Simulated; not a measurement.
Input of a run:

File input.yaml:

```yaml
crystal:
  lattice:
    - [0.0, 2.91, 2.91]
    - [2.91, 0.0, 2.91]
    - [2.91, 2.91, 0.0]
  atoms:
    - { symbol: Se, position: [0.75, 0.75, 0.75] }
    - { symbol: Mn, position: [0.0, 0.0, 0.0], spin: 4.0 }
kpoints:
  mp_grid: { grid: [8, 8, 8] }
scf:
  occupations: { method: fermi_dirac, width: 0.05 }
hamiltonian:
  xc: pbesol
  pseudopotentials: { kind: all_electron, lapw: { basis_error: 0.001 } }
  hubbard:
    sites: [{ species: Mn, l: d, u_eff: 4 }]
    double_counting: fll
    projectors: ortho-atomic
magnetization:
  spin_polarized: true
output:
  forces: true
  stress: true
  eigenvalues: true
  dos: { projected: false, de: 0.1, e_range: [-10, 10] }
```

Potentials or basis: all-electron LAPW, scalar-relativistic.

The run is started by

```console
$ dft run input.yaml --threads 2 --pin off --max-ram 6144MiB --backend cpu --events-out ev --progress --plain --runs-dir out
```

Problem. Estimate the band gap on the k mesh.

Solution. 0.71 eV, direct.

Problem. What does it give for the net moment?

Solution. 5.00 μB per cell.

Problem. Predict the absolute moment.

Solution. 5.00 μB per cell.

States per cell in windows of 1 eV (zero at the valence-band top; states under -8 eV left out):
| from (eV) | up | down |
| --- | --- | --- |
| -8.0 | 0.00 | 0.00 |
| -7.0 | 1.90 | 0.00 |
| -6.0 | 3.09 | 0.00 |
| -5.0 | 0.58 | 0.84 |
| -4.0 | 0.40 | 0.65 |
| -3.0 | 0.87 | 1.51 |
| -2.0 | 0.89 | 0.00 |
| -1.0 | 0.27 | 0.00 |
| 0.0 | 0.00 | 0.00 |
| 1.0 | 0.02 | 0.64 |
| 2.0 | 0.21 | 2.82 |
| 3.0 | 0.66 | 1.56 |
| 4.0 | 0.46 | 0.62 |
| 5.0 | 0.76 | 0.45 |
| 6.0 | 0.98 | 0.97 |
| 7.0 | 0.59 | 1.02 |

Caveat: the magnetic state may not be the lowest; a cell with one magnetic atom can't hold antiferromagnetic order, which such compounds often take. The state reached can hang on the start; a lower one may exist.

The run behind this (2 atoms in its input) took 20 s on 2 threads of Arm Neoverse V2, with a peak memory of 0.39 GiB. The host was shared with other jobs. The program was a development build.
